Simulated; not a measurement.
**InP$_{3}$: a faulty run and its cure**

Intended: InP$_{3}$, PBE, plane waves and PAW. The input: Its settings were carried over from an input for a code that works in rydberg.

```yaml
crystal:
  lattice:
    - [3.7244993001, 2.1503406735, 3.295]
    - [-3.7244993001, 2.1503406735, 3.295]
    - [0.0, -4.300681347, 3.295]
  atoms:
    - { symbol: In, position: [0.2755, 0.2755, 0.2755] }
    - { symbol: In, position: [0.7245, 0.7245, 0.7245] }
    - { symbol: P, position: [0.7963, 0.2414, 0.7963] }
    - { symbol: P, position: [0.7963, 0.7963, 0.2414] }
    - { symbol: P, position: [0.2414, 0.7963, 0.7963] }
    - { symbol: P, position: [0.2037, 0.7586, 0.2037] }
    - { symbol: P, position: [0.7586, 0.2037, 0.2037] }
    - { symbol: P, position: [0.2037, 0.2037, 0.7586] }
basis:
  ecutwfc: 30
kpoints:
  mp_grid: { grid: [6, 6, 6] }
hamiltonian:
  xc: pbe
scf:
  occupations: { method: gaussian, width: 0.1 }
  max_iter: 82
output:
  forces: true
  stress: true
  eigenvalues: true
```

Command:

```bash
dft run input.yaml --threads 2 --pin off --max-ram 5120MiB --backend cpu --events-out ev --progress --plain --runs-dir out
```

Output, shortened (HF is the Harris–Foulkes energy, dr2 the density residual in eV):

```text
Warning: basis.ecutwfc = 30 eV is below the records' recommended 420 eV, and the density's cutoff is lower with it unless basis.ecutrho_ratio is high enough to keep the records' density cutoff: compare with a run at a higher cutoff
Pseudopotential: In, paw, valence charge 13, recommended cutoff 420 eV (normal)
Pseudopotential: P, paw, valence charge 5, recommended cutoff 420 eV (normal)
Crystal: 8 atoms, lattice volume = 158.337 Å³
Basis set: ecut = 30 eV, 63 PW (Γ), exchange–correlation on 20×20×20 points (8 copies of the dense FFT grid, shifted against one another)
Bands: 36, of which v1, the nominal top of the filled ones, is band 28 counted from 1 (27 counted from 0)
Symmetry: 12 space group operations
Space group: R-3m (ITA 166), of the structure as read, at distance tolerance 5.4e-5 Å
k-points: 32 of 216
Initial density: superposition of atomic densities, corrected by the library's trained network
SCF iter   1: HF=-15217.199793 eV  Δρ=7.18e-1  dr2=1.21e3
SCF iter   2: HF=-14587.259949 eV  Δρ=1.50e-1  dr2=6.22e1
SCF iter   3: HF=-14565.249345 eV  Δρ=4.30e-2  dr2=8.63e0
SCF iter   4: HF=-14560.802911 eV  Δρ=1.60e-2  dr2=1.04e0
   ...
SCF iter  11: HF=-14558.141818 eV  Δρ=1.43e-4  dr2=5.26e-5
SCF iter  12: HF=-14558.141801 eV  Δρ=1.92e-5  dr2=9.63e-7
SCF iter  13: F=-14558.141801 eV  HF=-14558.141801 eV  Δρ=1.15e-6  dr2=4.05e-9
SCF 1 converged in 13 iterations: F = -14558.141801 eV  dr2 = 4.05e-9
SCF converged after 13 iterations
Free energy (F): -14558.141801 eV
E sigma→0 (E₀):  -14558.130652 eV
Entropy (-TS):   -0.022298 eV (-2.787 meV/atom)
Fermi energy:    15.219279 eV
--- Forces (eV/Å), atoms counted from 1 ---
  atom   1  In    -0.00000000     0.00000000    -4.88679731
  atom   2  In    -0.00000000    -0.00000000     4.88679731
  atom   3  P      0.55271340    -0.31910923    -6.95737143
  atom   4  P      0.00000000     0.63821846    -6.95737143
  atom   5  P     -0.55271340    -0.31910923    -6.95737143
  atom   6  P     -0.55271340     0.31910923     6.95737143
  atom   7  P      0.55271340     0.31910923     6.95737143
  atom   8  P      0.00000000    -0.63821846     6.95737143
--- Stress (GPa, compression-positive) ---
     -269.954041       0.000000       0.000000
        0.000000    -269.954041       0.000000
        0.000000       0.000000    -301.865429
  P = ⅓ Tr σ = -280.5912 GPa (-2805.912 kbar)
```

**Question.** The run finished without an error. What is wrong all the same?

**Answer.** The fault is a cutoff meant in rydberg typed as eV. A bare number is read in eV; 1 Ry is 13.606 eV. The cure is a cutoff in eV, here the recommended one.

The change to the input (which also takes the iteration limit of the reference run):

```diff
 basis:
-  ecutwfc: 30
+  ecutwfc: 420
 scf:
-  max_iter: 82
```

Result of the mended run: no gap, a pressure of 3.09 GPa. The faulty run's energy lay 147 eV per atom higher.

The mended run took 26 s on 2 threads of AMD EPYC (Zen 3) (shared host), peak memory 0.52 GiB.